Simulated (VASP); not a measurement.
# TePt (R-3m) in VASP: notebook, part 3 of 7

VASP 6.6.1. The steps go on from the part before.

## Step 25: Equation of state, LDA, 23.33 Å³/atom

File INCAR:

```
PREC = Accurate ; ENCUT = 520
EDIFF = 1E-7 ; ISMEAR = 0
SIGMA = 0.05 ; LREAL = False
LASPH = True ; NELM = 100
ALGO = Normal ; ISIF = 2
LWAVE = False ; LCHARG = False
GGA = CA ; ADDGRID = False
```

File KPOINTS:

```
Automatic mesh
0
Gamma
  3 3 3
```

File POSCAR:

```
TePt
1.0
    2.0011868688      1.1553857774      6.7269885947
   -2.0011868688      1.1553857774      6.7269885947
    0.0000000000     -2.3107715549      6.7269885947
Pt Te
2 2
Direct
    0.1296666667      0.1296666667      0.1296666667
    0.8703333333      0.8703333333      0.8703333333
    0.4020000000      0.4020000000      0.4020000000
    0.5980000000      0.5980000000      0.5980000000
```

Command:

```bash
cat potpaw_LDA.64/Pt/POTCAR potpaw_LDA.64/Te/POTCAR > POTCAR
mpirun -np 1 vasp_std > vasp.out
```

Wall time 23 s (1 thread of Intel Xeon 6975P-C (Granite Rapids), shared host); peak memory 0.26 GiB.

The run converged, but some of its settings lie outside the range that counts as converged, so its numbers aren't taken as properties of the crystal.

Results:

```yaml
Free_energy: -23.9010 eV
Pressure: -6.1 GPa
Largest_force: 0.458 eV/Å
Band_gap_on_the_k_mesh: none (metal or under the smearing width)
```

Caveat: the k mesh is coarse (spacing up to 0.61 Å⁻¹), so the values aren't converged.

## Step 26: Equation of state, LDA, 21.97 Å³/atom

Changes to INCAR since step 25:

```diff
@@ -1,2 +1,2 @@
-PREC = Accurate ; ENCUT = 520
+PREC = Accurate ; ENCUT = 220
 EDIFF = 1E-7 ; ISMEAR = 0
```

File KPOINTS:

```
Automatic mesh
0
Gamma
  5 5 5
```

File POSCAR:

```
TePt
1.0
    1.9615489382      1.1325008075      6.5937457119
   -1.9615489382      1.1325008075      6.5937457119
    0.0000000000     -2.2650016150      6.5937457119
Pt Te
2 2
Direct
    0.1296666667      0.1296666667      0.1296666667
    0.8703333333      0.8703333333      0.8703333333
    0.4020000000      0.4020000000      0.4020000000
    0.5980000000      0.5980000000      0.5980000000
```

Command:

```bash
cat potpaw_LDA.64/Pt/POTCAR potpaw_LDA.64/Te/POTCAR > POTCAR
mpirun -np 1 vasp_std > vasp.out
```

Run time: 11 s. Hardware: 1 thread of Intel Xeon 6975P-C (Granite Rapids), shared host; peak memory 0.16 GiB.

The run converged, but a check on its numbers failed (symmetry, net force, bounds or a known fault of this set-up), so they aren't taken as properties of the crystal.

Caveat: the k mesh is coarse (spacing up to 0.38 Å⁻¹), so the values aren't converged; the cutoff lies under the usual one of these potentials, so the numbers hold a large basis-set error.

## Step 27: Equation of state, LDA, 23.33 Å³/atom

INCAR is that of step 26.

KPOINTS is that of step 26.

File POSCAR:

```
TePt
1.0
    2.0011868688      1.1553857774      6.7269885947
   -2.0011868688      1.1553857774      6.7269885947
    0.0000000000     -2.3107715549      6.7269885947
Pt Te
2 2
Direct
    0.1296666667      0.1296666667      0.1296666667
    0.8703333333      0.8703333333      0.8703333333
    0.4020000000      0.4020000000      0.4020000000
    0.5980000000      0.5980000000      0.5980000000
```

Potentials or basis: VASP PAW LDA potentials, release 64 (Pt, Te).

Command:

```bash
cat potpaw_LDA.64/Pt/POTCAR potpaw_LDA.64/Te/POTCAR > POTCAR
mpirun -np 1 vasp_std > vasp.out
```

Run time: 14 s. Hardware: 1 thread of Intel Xeon 6975P-C (Granite Rapids), shared host; peak memory 0.16 GiB.

The run converged, but a check on its numbers failed (symmetry, net force, bounds or a known fault of this set-up), so they aren't taken as properties of the crystal.

Caveat: the k mesh is coarse (spacing up to 0.37 Å⁻¹), so the values aren't converged; the cutoff lies under the usual one of these potentials, so the numbers hold a large basis-set error.

## Step 28: Equation of state, LDA, 21.97 Å³/atom

Changes to INCAR since step 27:

```diff
@@ -1,2 +1,2 @@
-PREC = Accurate ; ENCUT = 220
+PREC = Accurate ; ENCUT = 650
 EDIFF = 1E-7 ; ISMEAR = 0
```

File KPOINTS:

```
Automatic mesh
0
Gamma
  3 3 3
```

File POSCAR:

```
TePt
1.0
    1.9615489382      1.1325008075      6.5937457119
   -1.9615489382      1.1325008075      6.5937457119
    0.0000000000     -2.2650016150      6.5937457119
Pt Te
2 2
Direct
    0.1296666667      0.1296666667      0.1296666667
    0.8703333333      0.8703333333      0.8703333333
    0.4020000000      0.4020000000      0.4020000000
    0.5980000000      0.5980000000      0.5980000000
```

Command:

```bash
cat potpaw_LDA.64/Pt/POTCAR potpaw_LDA.64/Te/POTCAR > POTCAR
mpirun -np 1 vasp_std > vasp.out
```

Wall time 30 s (1 thread of Intel Xeon 6975P-C (Granite Rapids), shared host); peak memory 0.35 GiB.

The run converged, but some of its settings lie outside the range that counts as converged, so its numbers aren't taken as properties of the crystal.

Results:

| Item | Value |
| --- | --- |
| Free energy | -23.9844 eV |
| Pressure | 1.6 GPa |
| Largest force | 0.251 eV/Å |
| Band gap on the k mesh | none (metal or under the smearing width) |

Caveat: the k mesh is coarse (spacing up to 0.63 Å⁻¹), so the values aren't converged.

## Step 29: Equation of state, LDA, 23.33 Å³/atom

INCAR is that of step 28.

KPOINTS is that of step 28.

File POSCAR:

```
TePt
1.0
    2.0011868688      1.1553857774      6.7269885947
   -2.0011868688      1.1553857774      6.7269885947
    0.0000000000     -2.3107715549      6.7269885947
Pt Te
2 2
Direct
    0.1296666667      0.1296666667      0.1296666667
    0.8703333333      0.8703333333      0.8703333333
    0.4020000000      0.4020000000      0.4020000000
    0.5980000000      0.5980000000      0.5980000000
```

Command:

```bash
cat potpaw_LDA.64/Pt/POTCAR potpaw_LDA.64/Te/POTCAR > POTCAR
mpirun -np 1 vasp_std > vasp.out
```

Run time: 32 s. Hardware: 1 thread of Intel Xeon 6975P-C (Granite Rapids), shared host; peak memory 0.33 GiB.

The run converged, but some of its settings lie outside the range that counts as converged, so its numbers aren't taken as properties of the crystal.

Results:

- Free energy: -23.9013 eV
- Pressure: -6.1 GPa
- Largest force: 0.459 eV/Å
- Band gap on the k mesh: none (metal or under the smearing width)

Caveat: the k mesh is coarse (spacing up to 0.61 Å⁻¹), so the values aren't converged.

## Step 30: Equation of state, LDA, 21.97 Å³/atom

Changes to INCAR since step 29:

```diff
@@ -1,2 +1,2 @@
-PREC = Accurate ; ENCUT = 650
+PREC = Accurate ; ENCUT = 280
 EDIFF = 1E-7 ; ISMEAR = 0
```

File KPOINTS:

```
Automatic mesh
0
Gamma
  5 5 5
```

File POSCAR:

```
TePt
1.0
    1.9615489382      1.1325008075      6.5937457119
   -1.9615489382      1.1325008075      6.5937457119
    0.0000000000     -2.2650016150      6.5937457119
Pt Te
2 2
Direct
    0.1296666667      0.1296666667      0.1296666667
    0.8703333333      0.8703333333      0.8703333333
    0.4020000000      0.4020000000      0.4020000000
    0.5980000000      0.5980000000      0.5980000000
```

Potentials or basis: VASP PAW LDA potentials, release 64 (Pt, Te).

Command:

```bash
cat potpaw_LDA.64/Pt/POTCAR potpaw_LDA.64/Te/POTCAR > POTCAR
mpirun -np 1 vasp_std > vasp.out
```

Run time: 20 s. Hardware: 1 thread of Intel Xeon 6975P-C (Granite Rapids), shared host; peak memory 0.18 GiB.

These settings aren't checked as converged: the numbers below hold their error.

Results:

| Property | Result |
| --- | --- |
| Free energy | -24.0723 eV |
| Pressure | 1.3 GPa |
| Largest force | 0.235 eV/Å |
| Band gap on the k mesh | none (metal or under the smearing width) |

Caveat: the k mesh is coarse (spacing up to 0.38 Å⁻¹), so the values aren't converged; the cutoff is under 1.25 times the usual one of these potentials, so pressure, stress and relaxed cells hold a basis-set (Pulay) error.

## Step 31: Equation of state, LDA, 23.33 Å³/atom

INCAR is that of step 30.

KPOINTS is that of step 30.

File POSCAR:

```
TePt
1.0
    2.0011868688      1.1553857774      6.7269885947
   -2.0011868688      1.1553857774      6.7269885947
    0.0000000000     -2.3107715549      6.7269885947
Pt Te
2 2
Direct
    0.1296666667      0.1296666667      0.1296666667
    0.8703333333      0.8703333333      0.8703333333
    0.4020000000      0.4020000000      0.4020000000
    0.5980000000      0.5980000000      0.5980000000
```

Command:

```bash
cat potpaw_LDA.64/Pt/POTCAR potpaw_LDA.64/Te/POTCAR > POTCAR
mpirun -np 1 vasp_std > vasp.out
```

Run time: 22 s. Hardware: 1 thread of Intel Xeon 6975P-C (Granite Rapids), shared host; peak memory 0.19 GiB.

These settings aren't checked as converged: the numbers below hold their error.

Results:

* Free energy: -23.9831 eV
* Pressure: -6.3 GPa
* Largest force: 0.501 eV/Å
* Band gap on the k mesh: none (metal or under the smearing width)

Caveat: the k mesh is coarse (spacing up to 0.37 Å⁻¹), so the values aren't converged; the cutoff is under 1.25 times the usual one of these potentials, so pressure, stress and relaxed cells hold a basis-set (Pulay) error.

## Step 32: Equation of state, LDA, 21.97 Å³/atom

Changes to INCAR since step 31:

```diff
@@ -1,2 +1,2 @@
-PREC = Accurate ; ENCUT = 280
+PREC = Accurate ; ENCUT = 220
 EDIFF = 1E-7 ; ISMEAR = 0
```

File KPOINTS:

```
Automatic mesh
0
Gamma
  6 6 6
```

File POSCAR:

```
TePt
1.0
    1.9615489382      1.1325008075      6.5937457119
   -1.9615489382      1.1325008075      6.5937457119
    0.0000000000     -2.2650016150      6.5937457119
Pt Te
2 2
Direct
    0.1296666667      0.1296666667      0.1296666667
    0.8703333333      0.8703333333      0.8703333333
    0.4020000000      0.4020000000      0.4020000000
    0.5980000000      0.5980000000      0.5980000000
```

Command:

```bash
cat potpaw_LDA.64/Pt/POTCAR potpaw_LDA.64/Te/POTCAR > POTCAR
mpirun -np 1 vasp_std > vasp.out
```

Wall time 19 s (1 thread of Intel Xeon 6975P-C (Granite Rapids), shared host); peak memory 0.16 GiB.

The run converged, but a check on its numbers failed (symmetry, net force, bounds or a known fault of this set-up), so they aren't taken as properties of the crystal.

Caveat: the cutoff lies under the usual one of these potentials, so the numbers hold a large basis-set error.

## Step 33: Equation of state, LDA, 23.33 Å³/atom

INCAR is that of step 32.

KPOINTS is that of step 32.

File POSCAR:

```
TePt
1.0
    2.0011868688      1.1553857774      6.7269885947
   -2.0011868688      1.1553857774      6.7269885947
    0.0000000000     -2.3107715549      6.7269885947
Pt Te
2 2
Direct
    0.1296666667      0.1296666667      0.1296666667
    0.8703333333      0.8703333333      0.8703333333
    0.4020000000      0.4020000000      0.4020000000
    0.5980000000      0.5980000000      0.5980000000
```

Potentials or basis: VASP PAW LDA potentials, release 64 (Pt, Te).

Command:

```bash
cat potpaw_LDA.64/Pt/POTCAR potpaw_LDA.64/Te/POTCAR > POTCAR
mpirun -np 1 vasp_std > vasp.out
```

Wall time 19 s (1 thread of Intel Xeon 6975P-C (Granite Rapids), shared host); peak memory 0.17 GiB.

The run converged, but a check on its numbers failed (symmetry, net force, bounds or a known fault of this set-up), so they aren't taken as properties of the crystal.

Caveat: the cutoff lies under the usual one of these potentials, so the numbers hold a large basis-set error.

## Step 34: Equation of state, LDA, 21.97 Å³/atom

Changes to INCAR since step 33:

```diff
@@ -1,2 +1,2 @@
-PREC = Accurate ; ENCUT = 220
+PREC = Accurate ; ENCUT = 340
 EDIFF = 1E-7 ; ISMEAR = 0
```

File KPOINTS:

```
Automatic mesh
0
Gamma
  5 5 5
```

File POSCAR:

```
TePt
1.0
    1.9615489382      1.1325008075      6.5937457119
   -1.9615489382      1.1325008075      6.5937457119
    0.0000000000     -2.2650016150      6.5937457119
Pt Te
2 2
Direct
    0.1296666667      0.1296666667      0.1296666667
    0.8703333333      0.8703333333      0.8703333333
    0.4020000000      0.4020000000      0.4020000000
    0.5980000000      0.5980000000      0.5980000000
```

Command:

```bash
cat potpaw_LDA.64/Pt/POTCAR potpaw_LDA.64/Te/POTCAR > POTCAR
mpirun -np 1 vasp_std > vasp.out
```

Run time: 26 s. Hardware: 1 thread of Intel Xeon 6975P-C (Granite Rapids), shared host; peak memory 0.2 GiB.

These settings aren't checked as converged: the numbers below hold their error.

What came out:

* Free energy: -24.0563 eV
* Pressure: 1.1 GPa
* Largest force: 0.231 eV/Å
* Band gap on the k mesh: none (metal or under the smearing width)

Caveat: the k mesh is coarse (spacing up to 0.38 Å⁻¹), so the values aren't converged.

## Step 35: Equation of state, LDA, 23.33 Å³/atom

INCAR is that of step 34.

KPOINTS is that of step 34.

File POSCAR:

```
TePt
1.0
    2.0011868688      1.1553857774      6.7269885947
   -2.0011868688      1.1553857774      6.7269885947
    0.0000000000     -2.3107715549      6.7269885947
Pt Te
2 2
Direct
    0.1296666667      0.1296666667      0.1296666667
    0.8703333333      0.8703333333      0.8703333333
    0.4020000000      0.4020000000      0.4020000000
    0.5980000000      0.5980000000      0.5980000000
```

Command:

```bash
cat potpaw_LDA.64/Pt/POTCAR potpaw_LDA.64/Te/POTCAR > POTCAR
mpirun -np 1 vasp_std > vasp.out
```

Run time: 29 s. Hardware: 1 thread of Intel Xeon 6975P-C (Granite Rapids), shared host; peak memory 0.24 GiB.

These settings aren't checked as converged: the numbers below hold their error.

What came out:

* Free energy: -23.9676 eV
* Pressure: -6.5 GPa
* Largest force: 0.502 eV/Å
* Band gap on the k mesh: none (metal or under the smearing width)

Caveat: the k mesh is coarse (spacing up to 0.37 Å⁻¹), so the values aren't converged.

## Step 36: Equation of state, LDA, 21.97 Å³/atom

Changes to INCAR since step 35:

```diff
@@ -1,2 +1,2 @@
-PREC = Accurate ; ENCUT = 340
+PREC = Accurate ; ENCUT = 280
 EDIFF = 1E-7 ; ISMEAR = 0
```

File KPOINTS:

```
Automatic mesh
0
Gamma
  6 6 6
```

File POSCAR:

```
TePt
1.0
    1.9615489382      1.1325008075      6.5937457119
   -1.9615489382      1.1325008075      6.5937457119
    0.0000000000     -2.2650016150      6.5937457119
Pt Te
2 2
Direct
    0.1296666667      0.1296666667      0.1296666667
    0.8703333333      0.8703333333      0.8703333333
    0.4020000000      0.4020000000      0.4020000000
    0.5980000000      0.5980000000      0.5980000000
```

Potentials or basis: VASP PAW LDA potentials, release 64 (Pt, Te).

Command:

```bash
cat potpaw_LDA.64/Pt/POTCAR potpaw_LDA.64/Te/POTCAR > POTCAR
mpirun -np 1 vasp_std > vasp.out
```

Run time: 29 s. Hardware: 1 thread of Intel Xeon 6975P-C (Granite Rapids), shared host; peak memory 0.19 GiB.

These settings aren't checked as converged: the numbers below hold their error.

What came out:

| Item | Value |
| --- | --- |
| Free energy | -24.0267 eV |
| Pressure | 1.5 GPa |
| Largest force | 0.268 eV/Å |
| Band gap on the k mesh | none (metal or under the smearing width) |

Caveat: the cutoff is under 1.25 times the usual one of these potentials, so pressure, stress and relaxed cells hold a basis-set (Pulay) error.

## Step 37: Equation of state, LDA, 23.33 Å³/atom

INCAR is that of step 36.

KPOINTS is that of step 36.

File POSCAR:

```
TePt
1.0
    2.0011868688      1.1553857774      6.7269885947
   -2.0011868688      1.1553857774      6.7269885947
    0.0000000000     -2.3107715549      6.7269885947
Pt Te
2 2
Direct
    0.1296666667      0.1296666667      0.1296666667
    0.8703333333      0.8703333333      0.8703333333
    0.4020000000      0.4020000000      0.4020000000
    0.5980000000      0.5980000000      0.5980000000
```

Command:

```bash
cat potpaw_LDA.64/Pt/POTCAR potpaw_LDA.64/Te/POTCAR > POTCAR
mpirun -np 1 vasp_std > vasp.out
```

Run time: 31 s. Hardware: 1 thread of Intel Xeon 6975P-C (Granite Rapids), shared host; peak memory 0.2 GiB.

The run converged, but some of its settings lie outside the range that counts as converged, so its numbers aren't taken as properties of the crystal.

Results:

| Item | Value |
| --- | --- |
| Free energy | -23.9440 eV |
| Pressure | -6.1 GPa |
| Largest force | 0.442 eV/Å |
| Band gap on the k mesh | none (metal or under the smearing width) |

Caveat: the cutoff is under 1.25 times the usual one of these potentials, so pressure, stress and relaxed cells hold a basis-set (Pulay) error.

## Step 38: Equation of state, LDA, 21.97 Å³/atom

Changes to INCAR since step 37:

```diff
@@ -1,2 +1,2 @@
-PREC = Accurate ; ENCUT = 280
+PREC = Accurate ; ENCUT = 220
 EDIFF = 1E-7 ; ISMEAR = 0
```

File KPOINTS:

```
Automatic mesh
0
Gamma
  7 7 7
```

File POSCAR:

```
TePt
1.0
    1.9615489382      1.1325008075      6.5937457119
   -1.9615489382      1.1325008075      6.5937457119
    0.0000000000     -2.2650016150      6.5937457119
Pt Te
2 2
Direct
    0.1296666667      0.1296666667      0.1296666667
    0.8703333333      0.8703333333      0.8703333333
    0.4020000000      0.4020000000      0.4020000000
    0.5980000000      0.5980000000      0.5980000000
```

Command:

```bash
cat potpaw_LDA.64/Pt/POTCAR potpaw_LDA.64/Te/POTCAR > POTCAR
mpirun -np 1 vasp_std > vasp.out
```

Wall time 24 s (1 thread of Intel Xeon 6975P-C (Granite Rapids), shared host); peak memory 0.17 GiB.

The run converged, but a check on its numbers failed (symmetry, net force, bounds or a known fault of this set-up), so they aren't taken as properties of the crystal.

Caveat: the cutoff lies under the usual one of these potentials, so the numbers hold a large basis-set error.

## Step 39: Equation of state, LDA, 23.33 Å³/atom

INCAR is that of step 38.

KPOINTS is that of step 38.

File POSCAR:

```
TePt
1.0
    2.0011868688      1.1553857774      6.7269885947
   -2.0011868688      1.1553857774      6.7269885947
    0.0000000000     -2.3107715549      6.7269885947
Pt Te
2 2
Direct
    0.1296666667      0.1296666667      0.1296666667
    0.8703333333      0.8703333333      0.8703333333
    0.4020000000      0.4020000000      0.4020000000
    0.5980000000      0.5980000000      0.5980000000
```

Potentials or basis: VASP PAW LDA potentials, release 64 (Pt, Te).

Command:

```bash
cat potpaw_LDA.64/Pt/POTCAR potpaw_LDA.64/Te/POTCAR > POTCAR
mpirun -np 1 vasp_std > vasp.out
```

Wall time 22 s (1 thread of Intel Xeon 6975P-C (Granite Rapids), shared host); peak memory 0.17 GiB.

The run converged, but a check on its numbers failed (symmetry, net force, bounds or a known fault of this set-up), so they aren't taken as properties of the crystal.

Caveat: the cutoff lies under the usual one of these potentials, so the numbers hold a large basis-set error.

## Step 40: Equation of state, LDA, 21.97 Å³/atom

Changes to INCAR since step 39:

```diff
@@ -1,2 +1,2 @@
-PREC = Accurate ; ENCUT = 220
+PREC = Accurate ; ENCUT = 460
 EDIFF = 1E-7 ; ISMEAR = 0
```

File KPOINTS:

```
Automatic mesh
0
Gamma
  5 5 5
```

File POSCAR:

```
TePt
1.0
    1.9615489382      1.1325008075      6.5937457119
   -1.9615489382      1.1325008075      6.5937457119
    0.0000000000     -2.2650016150      6.5937457119
Pt Te
2 2
Direct
    0.1296666667      0.1296666667      0.1296666667
    0.8703333333      0.8703333333      0.8703333333
    0.4020000000      0.4020000000      0.4020000000
    0.5980000000      0.5980000000      0.5980000000
```

Command:

```bash
cat potpaw_LDA.64/Pt/POTCAR potpaw_LDA.64/Te/POTCAR > POTCAR
mpirun -np 1 vasp_std > vasp.out
```

It took 43 s on 1 thread of Intel Xeon 6975P-C (Granite Rapids), shared host; peak memory 0.28 GiB.

The run converged, but some of its settings lie outside the range that counts as converged, so its numbers aren't taken as properties of the crystal.

Results:

```
Free energy            : -24.0552 eV
Pressure               : 1.4 GPa
Largest force          : 0.230 eV/Å
Band gap on the k mesh : none (metal or under the smearing width)
```

Caveat: the k mesh is coarse (spacing up to 0.38 Å⁻¹), so the values aren't converged.

## Step 41: Equation of state, LDA, 23.33 Å³/atom

INCAR is that of step 40.

KPOINTS is that of step 40.

File POSCAR:

```
TePt
1.0
    2.0011868688      1.1553857774      6.7269885947
   -2.0011868688      1.1553857774      6.7269885947
    0.0000000000     -2.3107715549      6.7269885947
Pt Te
2 2
Direct
    0.1296666667      0.1296666667      0.1296666667
    0.8703333333      0.8703333333      0.8703333333
    0.4020000000      0.4020000000      0.4020000000
    0.5980000000      0.5980000000      0.5980000000
```

Command:

```bash
cat potpaw_LDA.64/Pt/POTCAR potpaw_LDA.64/Te/POTCAR > POTCAR
mpirun -np 1 vasp_std > vasp.out
```

Wall time 55 s (1 thread of Intel Xeon 6975P-C (Granite Rapids), shared host); peak memory 0.26 GiB.

These settings aren't checked as converged: the numbers below hold their error.

Results:

```
Free energy            : -23.9665 eV
Pressure               : -6.2 GPa
Largest force          : 0.502 eV/Å
Band gap on the k mesh : none (metal or under the smearing width)
```

Caveat: the k mesh is coarse (spacing up to 0.37 Å⁻¹), so the values aren't converged.

## Step 42: Equation of state, LDA, 21.97 Å³/atom

Changes to INCAR since step 41:

```diff
@@ -1,2 +1,2 @@
-PREC = Accurate ; ENCUT = 460
+PREC = Accurate ; ENCUT = 340
 EDIFF = 1E-7 ; ISMEAR = 0
```

File KPOINTS:

```
Automatic mesh
0
Gamma
  6 6 6
```

File POSCAR:

```
TePt
1.0
    1.9615489382      1.1325008075      6.5937457119
   -1.9615489382      1.1325008075      6.5937457119
    0.0000000000     -2.2650016150      6.5937457119
Pt Te
2 2
Direct
    0.1296666667      0.1296666667      0.1296666667
    0.8703333333      0.8703333333      0.8703333333
    0.4020000000      0.4020000000      0.4020000000
    0.5980000000      0.5980000000      0.5980000000
```

Potentials or basis: VASP PAW LDA potentials, release 64 (Pt, Te).

Command:

```bash
cat potpaw_LDA.64/Pt/POTCAR potpaw_LDA.64/Te/POTCAR > POTCAR
mpirun -np 1 vasp_std > vasp.out
```

Run time: 46 s. Hardware: 1 thread of Intel Xeon 6975P-C (Granite Rapids), shared host; peak memory 0.2 GiB.

These settings aren't checked as converged: the numbers below hold their error.

What came out:

- Free energy: -24.0110 eV
- Pressure: 1.3 GPa
- Largest force: 0.268 eV/Å
- Band gap on the k mesh: none (metal or under the smearing width)

(Continued in part 4 of 7.)
